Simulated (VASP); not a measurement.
# InAs (P1) in VASP: convergence with ENAUG

Aim: find how far ENAUG must go before the results for InAs settle, at PBEsol. This setting moves, with any that are tied to it; all else stays.

All numbers are computed with VASP 6.6.1; they aren't measurements. Logs are shortened: lines on timing, memory, paths and dates and some standing lists are left out, and cuts for length are marked.

## 1. The cell of the first run

The typed cell holds 2 atoms: a = 4.268 Å, b = 4.268 Å, c = 4.268 Å, α = 60.00°, β = 60.00°, γ = 60.00°.

The cell isn't the ideal one: atoms moved at random, drawn with an rms of 0.02 Å.

## 2. With ENAUG 300

Input file INCAR:

```
SYSTEM = InAs
PREC = Medium ; ENCUT = 520
EDIFF = 1E-7 ; ISMEAR = 0
SIGMA = 0.02 ; LREAL = .FALSE.
LASPH = .TRUE. ; NELM = 100
ALGO = Normal ; ISIF = 2
LWAVE = .FALSE. ; LCHARG = .FALSE.
GGA = PS ; NBANDS = 16
ENAUG = 300
```

Input file KPOINTS:

```
Automatic mesh
0
G
  6 6 6
  0 0 0
```

Input file POSCAR:

```
InAs
1.0
    0.0000000000      3.0180000000      3.0180000000
    3.0180000000      0.0000000000      3.0180000000
    3.0180000000      3.0180000000      0.0000000000
In As
1 1
Direct
    0.0015880000     -0.0003590000      0.0009890000
    0.7473860000      0.7520600000      0.7494470000
```

Potentials or basis: VASP PAW PBE potentials, release 64 (In_d, As).

Command:

```bash
> cat potpaw_PBE.64/In_d/POTCAR potpaw_PBE.64/As/POTCAR > POTCAR
> mpirun -np 1 vasp_std > vasp.out
```

Run time: 58 s. Hardware: 1 thread of Intel Xeon Platinum 8175M at 2.50GHz (Skylake/Cascade Lake), shared host; peak memory 0.19 GiB.

What came out:

```yaml
Free_energy: -8.4636 eV
Pressure: 1.7 GPa
Largest_force: 0.136 eV/Å
Band_gap_on_the_k_mesh: 0.03 eV, direct
```

## 3. With ENAUG 400

Changes to INCAR since step 2:

```diff
@@ -8,2 +8,2 @@
 GGA = PS ; NBANDS = 16
-ENAUG = 300
+ENAUG = 400
```

KPOINTS is that of step 2.

POSCAR is that of step 2.

Potentials or basis: VASP PAW PBE potentials, release 64 (In_d, As).

Command:

```bash
> cat potpaw_PBE.64/In_d/POTCAR potpaw_PBE.64/As/POTCAR > POTCAR
> mpirun -np 1 vasp_std > vasp.out
```

Wall time 74 s (1 thread of Intel Xeon Platinum 8175M at 2.50GHz (Skylake/Cascade Lake), shared host); peak memory 0.19 GiB.

Results:

- Free energy: -8.4614 eV
- Pressure: 1.7 GPa
- Largest force: 0.130 eV/Å
- Band gap on the k mesh: 0.03 eV, direct

## 4. With ENAUG 500

Changes to INCAR since step 3:

```diff
@@ -8,2 +8,2 @@
 GGA = PS ; NBANDS = 16
-ENAUG = 400
+ENAUG = 500
```

KPOINTS is that of step 3.

POSCAR is that of step 3.

Command:

```bash
> cat potpaw_PBE.64/In_d/POTCAR potpaw_PBE.64/As/POTCAR > POTCAR
> mpirun -np 1 vasp_std > vasp.out
```

Run time: 64 s. Hardware: 1 thread of Intel Xeon Platinum 8175M at 2.50GHz (Skylake/Cascade Lake), shared host; peak memory 0.2 GiB.

What came out:

* Free energy: -8.4616 eV
* Pressure: 1.7 GPa
* Largest force: 0.130 eV/Å
* Band gap on the k mesh: 0.03 eV, direct

## 5. With ENAUG 700

Changes to INCAR since step 4:

```diff
@@ -8,2 +8,2 @@
 GGA = PS ; NBANDS = 16
-ENAUG = 500
+ENAUG = 700
```

KPOINTS is that of step 4.

POSCAR is that of step 4.

Command:

```bash
> cat potpaw_PBE.64/In_d/POTCAR potpaw_PBE.64/As/POTCAR > POTCAR
> mpirun -np 1 vasp_std > vasp.out
```

Run time: 64 s. Hardware: 1 thread of Intel Xeon Platinum 8175M at 2.50GHz (Skylake/Cascade Lake), shared host; peak memory 0.2 GiB.

What came out:

```
Free energy            : -8.4618 eV
Pressure               : 1.7 GPa
Largest force          : 0.132 eV/Å
Band gap on the k mesh : 0.03 eV, direct
```

## 6. With ENAUG 900

Changes to INCAR since step 5:

```diff
@@ -8,2 +8,2 @@
 GGA = PS ; NBANDS = 16
-ENAUG = 700
+ENAUG = 900
```

KPOINTS is that of step 5.

POSCAR is that of step 5.

Potentials or basis: VASP PAW PBE potentials, release 64 (In_d, As).

Command:

```bash
> cat potpaw_PBE.64/In_d/POTCAR potpaw_PBE.64/As/POTCAR > POTCAR
> mpirun -np 1 vasp_std > vasp.out
```

Run time: 60 s. Hardware: 1 thread of Intel Xeon Platinum 8175M at 2.50GHz (Skylake/Cascade Lake), shared host; peak memory 0.21 GiB.

What came out:

* Free energy: -8.4617 eV
* Pressure: 1.7 GPa
* Largest force: 0.131 eV/Å
* Band gap on the k mesh: 0.03 eV, direct

## 7. With ENAUG 1200

Changes to INCAR since step 6:

```diff
@@ -8,2 +8,2 @@
 GGA = PS ; NBANDS = 16
-ENAUG = 900
+ENAUG = 1200
```

KPOINTS is that of step 6.

POSCAR is that of step 6.

Command:

```bash
> cat potpaw_PBE.64/In_d/POTCAR potpaw_PBE.64/As/POTCAR > POTCAR
> mpirun -np 1 vasp_std > vasp.out
```

It took 60 s on 1 thread of Intel Xeon Platinum 8175M at 2.50GHz (Skylake/Cascade Lake), shared host; peak memory 0.21 GiB.

Results:

```yaml
Free_energy: -8.4616 eV
Pressure: 1.7 GPa
Largest_force: 0.131 eV/Å
Band_gap_on_the_k_mesh: 0.03 eV, direct
```

## 8. With ENAUG 1600

Changes to INCAR since step 7:

```diff
@@ -8,2 +8,2 @@
 GGA = PS ; NBANDS = 16
-ENAUG = 1200
+ENAUG = 1600
```

KPOINTS is that of step 7.

POSCAR is that of step 7.

Potentials or basis: VASP PAW PBE potentials, release 64 (In_d, As).

Command:

```bash
> cat potpaw_PBE.64/In_d/POTCAR potpaw_PBE.64/As/POTCAR > POTCAR
> mpirun -np 1 vasp_std > vasp.out
```

OUTCAR:

```text
SYSTEM = InAs
   PREC = Medium
   ENCUT = 520
   EDIFF = 1E-7
   ISMEAR = 0
   LREAL = .FALSE.
   LASPH = .TRUE.
   NELM = 100
   ISIF = 2
   GGA = PS

 ion  position               nearest neighbor table
   1  0.002  1.000  0.001-   2 2.60   2 2.61   2 2.62   2 2.63
   2  0.747  0.752  0.749-   1 2.60   1 2.61   1 2.62   1 2.63

  LATTYP: Found a face centered cubic cell.
 ALAT       =     6.0360000000

  Lattice vectors:

 A1 = (   0.0000000000,   3.0180000000,   3.0180000000)
 A2 = (   3.0180000000,   0.0000000000,   3.0180000000)
 A3 = (   3.0180000000,   3.0180000000,   0.0000000000)

Analysis of symmetry for initial positions (statically):
=====================================================================
 Subroutine PRICEL returns:
 Original cell was already a primitive cell.

 Routine SETGRP: Setting up the symmetry group for a
 face centered cubic supercell.

 Subroutine GETGRP returns: Found  1 space group operations
 (whereof  1 operations were pure point group operations)
 out of a pool of 48 trial point group operations.

The static configuration has the point symmetry C_1 .

Analysis of symmetry for dynamics (positions and initial velocities):
=====================================================================
 Subroutine PRICEL returns:
 Original cell was already a primitive cell.

 Routine SETGRP: Setting up the symmetry group for a
 face centered cubic supercell.

 Subroutine GETGRP returns: Found  1 space group operations
 (whereof  1 operations were pure point group operations)
 out of a pool of 48 trial point group operations.

The dynamic configuration has the point symmetry C_1 .

 Subroutine INISYM returns: Found  1 space group operations
 (whereof  1 operations are pure point group operations),
 and found     1 'primitive' translations

----------------------------------------------------------------------------------------

                                     Primitive cell

  volume of cell :      54.9778

  direct lattice vectors                    reciprocal lattice vectors
     0.000000000  3.018000000  3.018000000    -0.165672631  0.165672631  0.165672631
     3.018000000  0.000000000  3.018000000     0.165672631 -0.165672631  0.165672631
     3.018000000  3.018000000  0.000000000     0.165672631  0.165672631 -0.165672631

  length of vectors
     4.268096531  4.268096531  4.268096531     0.286953414  0.286953414  0.286953414

  position of ions in fractional coordinates (direct lattice)
     0.001588000  0.999641000  0.000989000
     0.747386000  0.752060000  0.749447000

  ion indices of the primitive-cell ions
   primitive index   ion index
                 1           1
                 2           2

[... 70 lines left out ...]
   NELM   =    100;   NELMIN=  2; NELMDL= -5     # of ELM steps
   EDIFF  = 0.1E-06   stopping-criterion for ELM
   LREAL  =      F    real-space projection
   EDIFFG = 0.1E-05   stopping-criterion for IOM
   NSW    =      0    number of steps for IOM
   IBRION =     -1    ionic relax: 0-MD 1-quasi-New 2-CG
   NFREE  =      0    steps in history (QN), initial steepest desc. (CG)
   ISIF   =      2    stress and relaxation
   ISYM   =      2    0-nonsym 1-usesym 2-fastsym
   POTIM  = 0.5000    time-step for ionic-motion
   TEBEG  =    0.0;   TEEND  =   0.0 temperature during run
   PSTRESS=    0.0 pullay stress
   NELECT =      18.0000    total number of electrons
   NUPDOWN=      -1.0000    fix difference up-down
   EMIN   =  10.00;   EMAX   =-10.00  energy-range for DOS
   EFERMI =   0.00;   METHOD = LEGACY
   ISMEAR =     0;   SIGMA  =   0.02  broadening in eV -4-tet -1-fermi 0-gaus
   EFERMI_NEDOS =   21; number of points for ismear=-14 and -15
   IALGO  =     38    algorithm
   IMIX   =      4    mixing-type and parameters
     AMIX     =   0.40;   BMIX     =  1.00
     AMIX_MAG =   1.60;   BMIX_MAG =  1.00
  volume/ion in A,a.u.               =      27.49       185.50
  Fermi-wavevector in a.u.,A,eV,Ry     =   1.128331  2.132236 17.321990  1.273130
  Thomas-Fermi vector in A             =   2.265020
   LORBIT       =      0    0 simple, 1 ext, 2 COOP (PROOUT), +10 PAW based schemes
   GGA     = PS    functional components
   LHFCALC =     F    Hartree Fock is set to
   AEXX    =    0.0000 exact exchange contribution
   IVDW    =     0    specifies the selected vdW correction
   LEPSILON=     F    determine dielectric tensor
   LRPA    =     F    only Hartree local field effects (RPA)
 non-spin polarized calculation
 Gauss-broadening in eV      SIGMA  =   0.02
  energy-cutoff  :      520.00
  volume of cell :       54.98
 maximum number of plane-waves:      1492
   NGX = 15   NGY = 15   NGZ = 15

 number of electron      18.0000013 magnetization

 Free energy of the ion-electron system (eV)
  ---------------------------------------------------
  ext. energy  EPLUGINS =         0.00000000
  ---------------------------------------------------
  free energy    TOTEN  =        -8.46165988 eV

  energy without entropy =       -8.46159511  energy(sigma->0) =       -8.46162749

 E-fermi :   4.4544     XC(G=0):  -9.3051

 val. band max:        4.4405662493   @ k =   0.0000   0.0000   0.0000
 cond. band min:       4.4682375763   @ k =   0.0000   0.0000   0.0000
 fundamental gap:      0.0276713270
 Fermi energy:         4.4544034499

 k-point     1 :       0.0000    0.0000    0.0000
  band No.  band energies     occupation
      1      -9.9200      2.00000
      2      -9.9160      2.00000
      3      -9.9131      2.00000
      4      -9.7864      2.00000
      5      -9.7862      2.00000
      6      -7.4898      2.00000
[... 433 lines left out ...]
      3      -9.8782      2.00000
      4      -9.7988      2.00000
      5      -9.7754      2.00000
      6      -6.5285      2.00000
[... 8 lines left out ...]
     15      14.3887      0.00000
     16      14.5556      0.00000

 [... further k-points ...]

------------------------ aborting loop because EDIFF is reached ----------------------------------------

  FORCE on cell =-STRESS in cart. coord.  units (eV):
  Direction    XX          YY          ZZ          XY          YZ          ZX
  --------------------------------------------------------------------------------------
  -------------------------------------------------------------------------------------
  Total        0.5729790      0.5821632      0.5736925     -0.0487214      0.0238951     -0.1576149
  in kB       16.6978892     16.9655379     16.7186839     -1.4198512      0.6963562     -4.5932507
  external PRESSURE =      16.7940370 kB  Pullay stress =       0.0000000 kB

 VOLUME and BASIS-vectors are now :
 -----------------------------------------------------------------------------
  energy-cutoff  :      520.00
  volume of cell :       54.98
      direct lattice vectors                 reciprocal lattice vectors
     0.000000000  3.018000000  3.018000000    -0.165672631  0.165672631  0.165672631
     3.018000000  0.000000000  3.018000000     0.165672631 -0.165672631  0.165672631
     3.018000000  3.018000000  0.000000000     0.165672631  0.165672631 -0.165672631

 POSITION                                       TOTAL-FORCE (eV/Angst)
 -----------------------------------------------------------------------------------
      3.01990      0.00778      3.02171         0.023755     -0.123010     -0.040538
      4.53155      4.51744      4.52533        -0.023755      0.123010      0.040538
 -----------------------------------------------------------------------------------
    total drift:                               -0.000174     -0.000628     -0.000330

  FREE ENERGIE OF THE ION-ELECTRON SYSTEM (eV)
  ---------------------------------------------------
  free  energy   TOTEN  =        -8.4616598793 eV

  energy  without entropy=       -8.4615951073  energy(sigma->0) =       -8.46162749
```

OSZICAR:

```text
N       E                     dE             d eps       ncg     rms          rms(c)
DAV:   1     0.112445674573E+03    0.11245E+03   -0.83477E+03  3592   0.121E+03
DAV:   2    -0.122462879404E+01   -0.11367E+03   -0.10896E+03  4024   0.295E+02
DAV:   3    -0.857028617009E+01   -0.73457E+01   -0.73135E+01  4432   0.741E+01
DAV:   4    -0.875791789079E+01   -0.18763E+00   -0.18753E+00  4600   0.131E+01
DAV:   5    -0.876677017905E+01   -0.88523E-02   -0.88521E-02  5176   0.238E+00    0.452E+00
DAV:   6    -0.849601381183E+01    0.27076E+00   -0.40570E-01  5672   0.115E+01    0.248E+00
DAV:   7    -0.846289341022E+01    0.33120E-01   -0.10714E-01  5032   0.327E+00    0.696E-01
DAV:   8    -0.846132549746E+01    0.15679E-02   -0.13035E-02  4464   0.126E+00    0.209E-01
DAV:   9    -0.846156927099E+01   -0.24377E-03   -0.87040E-04  4376   0.235E-01    0.116E-01
DAV:  10    -0.846164214576E+01   -0.72875E-04   -0.12748E-04  5000   0.174E-01    0.615E-02
DAV:  11    -0.846165983386E+01   -0.17688E-04   -0.47691E-05  4096   0.988E-02    0.360E-02
DAV:  12    -0.846165986919E+01   -0.35331E-07   -0.36954E-06  4488   0.219E-02    0.620E-03
DAV:  13    -0.846165987930E+01   -0.10110E-07   -0.93835E-07  4552   0.512E-03
   1 F= -.84616599E+01 E0= -.84616275E+01  d E =-.647720E-04
```

stdout:

```text
POSCAR found type information on POSCAR InAs
 POSCAR found :  2 types and       2 ions
 scaLAPACK will be used
 -----------------------------------------------------------------------------
|                                                                             |
|                                                                             |
|     You enforced a specific xc type in the INCAR file but a different       |
|     I HOPE YOU KNOW WHAT YOU ARE DOING!                                     |
|                                                                             |
 -----------------------------------------------------------------------------

 LDA part: xc-table for (Slater+PW92), standard interpolation
 POSCAR, INCAR and KPOINTS ok, starting setup
 FFT: planning ... GRIDC
 FFT: planning ... GRID_SOFT
 FFT: planning ... GRID
 WAVECAR not read
 entering main loop
```

Run time: 74 s. Hardware: 1 thread of Intel Xeon Platinum 8175M at 2.50GHz (Skylake/Cascade Lake), shared host; peak memory 0.23 GiB.

Results:

```yaml
Free_energy: -8.4617 eV
Pressure: 1.7 GPa
Largest_force: 0.132 eV/Å
Band_gap_on_the_k_mesh: 0.03 eV, direct
```

## 9. The series at a glance

```csv
ENAUG,"energy less the tightest run, at zero smearing (meV/atom)",pressure (GPa),largest force (eV/Å),SCF cycles,CPU time (s),peak memory (GiB)
300,-0.98,1.73,0.136,13,58,0.19
400,0.11,1.70,0.130,13,73,0.19
500,0.04,1.67,0.130,13,64,0.2
700,-0.09,1.67,0.132,13,64,0.2
900,0.00,1.67,0.131,13,59,0.21
1200,0.01,1.68,0.131,13,60,0.21
1600,0.00,1.68,0.132,13,73,0.23
```

Against the tightest run, the energy stays within 1 meV/atom from 300 on; the pressure stays within 0.1 GPa from 300 on; the largest force stays within 0.005 eV/Å from 300 on. The tightest run that finished is the yardstick and may itself not be fully converged.

Caveats: the PAW data sets were made with another functional, which shifts forces and pressure a little; spin-orbit coupling is left out, which moves the levels of the heavy elements.
